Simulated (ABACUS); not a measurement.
# TaP (I4_1md) in ABACUS: equation of state, part 2 of 2

ABACUS 3.10.1. Earlier steps stand in the parts before.

## 8. Equation of state, PBE, 16.70 Å³/atom (volume scaled by 1.06)

File INPUT:

```
INPUT_PARAMETERS
suffix              TaP
calculation         scf
basis_type          pw
pseudo_dir          ./
symmetry            1
dft_functional      pbe
ecutwfc             58
pseudo_rcut         10
nspin               1
nbands              22
ks_solver           dav
smearing_method     fd
smearing_sigma      0.00367493
scf_thr             1e-08
scf_nmax            100
mixing_type         broyden
mixing_beta         0.7
cal_force           1
cal_stress          1
kpar                4
```

File STRU:

```
ATOMIC_SPECIES
Ta 180.9479 Ta.upf
P 30.9738 P.upf

LATTICE_CONSTANT
1.8897261246

LATTICE_VECTORS
-1.6951059094 1.6951059094 5.8125032685
1.6951059094 -1.6951059094 5.8125032685
1.6951059094 1.6951059094 -5.8125032685

ATOMIC_POSITIONS
Direct

Ta
0.0
2
0.7495844200 0.7495844200 0.0000000000 1 1 1
0.4995844200 0.9995844200 0.5000000000 1 1 1

P
0.0
2
0.1664175700 0.1664175700 0.0000000000 1 1 1
0.9164175700 0.4164175700 0.5000000000 1 1 1
```

File KPT:

```
K_POINTS
0
Gamma
11 11 11 0 0 0
```

Potentials or basis: PseudoDojo NC SR 0.4.1 PBE standard, plane waves.

On the command line:

```
> OMP_NUM_THREADS=1 mpirun -np 4 abacus > log
```

running log:

```text
ABACUS v3.10.1

               Atomic-orbital Based Ab-initio Computation at UStc

 ------------------------------------------------------------------------------------

 READING GENERAL INFORMATION
                           global_out_dir = OUT.TaP/
                           global_in_card = INPUT
                               pseudo_dir = ./
                              orbital_dir =
                                    DSIZE = 4
                                    GSIZE = 1

 READING UNITCELL INFORMATION
                                    ntype = 2
                  lattice constant (Bohr) = 1.88973
              lattice constant (Angstrom) = 1

 READING ATOM TYPE 1
                               atom label = Ta
                      L=0, number of zeta = 1
                      L=1, number of zeta = 1
                      L=2, number of zeta = 1
             number of atom for this type = 2

 READING ATOM TYPE 2
                               atom label = P
                      L=0, number of zeta = 1
                      L=1, number of zeta = 1
                      L=2, number of zeta = 1
[... 346 lines left out ...]
----------------------------------------------------------
 E_KohnSham     -288.3879018924      -3923.7187000012
 E_KS(sigma->0) -288.3877473640      -3923.7165975355
 E_Harris       -288.3879945857      -3923.7199611582
 E_band         -18.5312283757       -252.1302968485
 E_one_elec     -47.5787122552       -647.3415901737
 E_Hartree      39.4461018740        536.6917493746
 E_xc           -67.5201745138       -918.6591033426
 E_Ewald        -212.7348079406      -2894.4055509280
 E_entropy(-TS) -0.0003090566        -0.0042049314
 E_descf        0.0000000000         0.0000000000
 E_exx          0.0000000000         0.0000000000
 E_Fermi        1.0934477190         14.8771194432
----------------------------------------------------------

 charge density convergence is achieved
 final etot is -3923.7187 eV
 EFERMI = 14.877119443 eV

 STATE ENERGY(eV) AND OCCUPATIONS    NSPIN == 1
 1/32 kpoint (Cartesian) = 0.0000 0.0000 0.0000 (3371 pws)
       1       -53.4180     0.00150263
       2       -53.4065     0.00150263
       3       -19.9861     0.00150263
       4       -19.8892     0.00150263
       5       -19.8892     0.00150263
       6       -19.7648     0.00150263
[... 134 lines left out ...]
      21        17.2643    2.21581e-23
      22        17.5267    1.16302e-25

[... levels at 26 further k points ...]

------------------------------------------------------------------------------------------
 TOTAL-FORCE (eV/Angstrom)
------------------------------------------------------------------------------------------
                       Ta1         0.0000000000         0.0000000000         0.0079624886
                       Ta2         0.0000000000         0.0000000000         0.0079624886
                        P1         0.0000000000         0.0000000000        -0.0079624886
                        P2         0.0000000000         0.0000000000        -0.0079624886
------------------------------------------------------------------------------------------

----------------------------------------------------------------
 TOTAL-STRESS (KBAR)
----------------------------------------------------------------
       -95.6569596094         0.0000000000        -0.0000000000
         0.0000000000       -95.6569596094         0.0000000000
         0.0000000000         0.0000000000       -86.5624228735
----------------------------------------------------------------
 TOTAL-PRESSURE: -92.625447 KBAR

 --------------------------------------------
 !FINAL_ETOT_IS -3923.7187000011808777 eV
 --------------------------------------------
```

stdout:

```text
ABACUS v3.10.1

               Atomic-orbital Based Ab-initio Computation at UStc

%%%%%%%%%%%%%%%%%%%%%%%%%%%%%%%%%%%%%%%%%%%%%%%%%%%%%%%%%%%%%%%%%%%%%%%%%%%%%%%%%%%%%%%%%%%%%%%%%%%%%%%%%
 Warning: the number of valence electrons in pseudopotential > 5 for Ta: [Xe] 4f14 5d3 6s2
[... 33 lines left out ...]
 TOTAL-STRESS (KBAR)
----------------------------------------------------------------
       -95.6569596094         0.0000000000        -0.0000000000
         0.0000000000       -95.6569596094         0.0000000000
         0.0000000000         0.0000000000       -86.5624228735
----------------------------------------------------------------
 TOTAL-PRESSURE: -92.625447 KBAR
```

What came out:

```
Free energy            : -3923.7187 eV
Pressure               : -9.3 GPa
Largest force          : 0.008 eV/Å
Band gap on the k mesh : none (metal or under the smearing width)
```

Caveat: there are fewer bands than atomic start orbitals, so a level may be missed at k points of high symmetry.

## 9. Equation of state, PBE

Potentials or basis: PseudoDojo NC SR 0.4.1 PBE standard, plane waves.

This step only gathers the single runs of the series.

What came out:

| Item | Value |
| --- | --- |
| Equilibrium volume | 15.89 Å³/atom |
| Bulk modulus at fixed shape and positions | 205 GPa |
| Pressure derivative of the bulk modulus | 4.2 |

Energy against volume, from the lowest point:
```
volume (Å³/atom)  energy (meV/atom)
          14.811              51.97
          15.126              24.67
          15.441               7.69
          15.756               0.00
          16.071               0.69
          16.386               8.92
          16.702              23.95
```

Caveat: the cell was scaled at fixed shape and fractional positions, which overstates the stiffness of a crystal with free parameters, most of all of layers and chains. The run has no spin-orbit coupling, so splittings on Ta are missing.
